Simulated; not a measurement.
# Is this Mo3Os stable against decomposition?

Level of theory: DFT PBE, scalar-relativistic, plane waves, PAW. All cells share a 420 eV cutoff and Γ-centred k meshes spaced about 0.3 Å⁻¹ or finer (0.25 for metals, 2π included). No spin polarisation.

Formation energies are uncorrected and refer to the elements' standard structures at the same level.

Temperature and zero-point effects are left out. The k mesh leaves some 4 meV/atom of noise in the energy of each metallic cell. These runs have no spin–orbit coupling, which can matter for Os.

The competitors are the elements and 2 reference phases of this chemical system (from databases or known types: Mo3Os, MoOs), relaxed at the same level; other known phases may be missing.

The candidate was reached from: Cr3Ir type (Pm-3n).

```
Mo Os
1.0
     4.98982    0.00000    0.00000
     0.00000    4.98982    0.00000
     0.00000    0.00000    4.98982
Mo Os
6 2
Cartesian
  1.2475 0.0000 2.4949
  3.7424 0.0000 2.4949
  0.0000 2.4949 1.2475
  0.0000 2.4949 3.7424
  2.4949 3.7424 0.0000
  2.4949 1.2475 0.0000
  0.0000 0.0000 0.0000
  2.4949 2.4949 2.4949
```

Task: Is it stable, and against what?

Result: Too close to call. Its formation energy is 0.007 eV/atom. The lowest competing mixture at this composition is this:

```
phase  space group   source  share of atoms  ΔE_f (eV/atom)
   Mo            -  element          0.7500           0.000
   Os            -  element          0.2500           0.000
```

The mixture lies at 0.000 eV/atom, and the candidate lies level with it within the noise. The same end was reached from a cell as deposited in COD. It has the A15 type.
